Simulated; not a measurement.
SnAs:

```
Sn As
1.0
     0.00000    2.84050    2.84050
     2.84050    0.00000    2.84050
     2.84050    2.84050    0.00000
Sn As
1 1
Direct
  0.00000 0.00000 0.00000
  0.50000 0.50000 0.50000
```

Base run:

| Property | Result |
| --- | --- |
| Program | unnamed code |
| Functional | LDA |
| Potentials or basis | built-in PAW |
| Cutoff | 420 eV |
| Density cutoff | 1680 eV |
| k mesh | 6 × 6 × 6 |
| Occupations | fermi-dirac, width 0.05 eV |
| Spin | spin-orbit coupling, no magnetisation |

Its results: band gap on the k mesh none (metal or under the smearing width); pressure -0.6 GPa.

Problem. The run is repeated on the same cell with these changes: functional from LDA to PBEsol. What comes out?

Solution. Band gap on the k mesh none (metal or under the smearing width); pressure 1.1 GPa.

PBEsol binds less tightly than LDA, so the same cell stands under more pressure.

Caveats: the PAW data sets come from PBE, with cores solved anew for the run's functional, which leaves a small shift of forces and pressure.

Not every run made on this cell is shown here.

Wall time of the runs with 2 atoms in the input: LDA band structure with spin-orbit coupling, 16 s; PBEsol band structure with spin-orbit coupling, 24 s. They ran on 2 threads of Arm Neoverse V1. Each time covers all that its run computed. The hosts were shared, so the times are rough. The program was a development build.
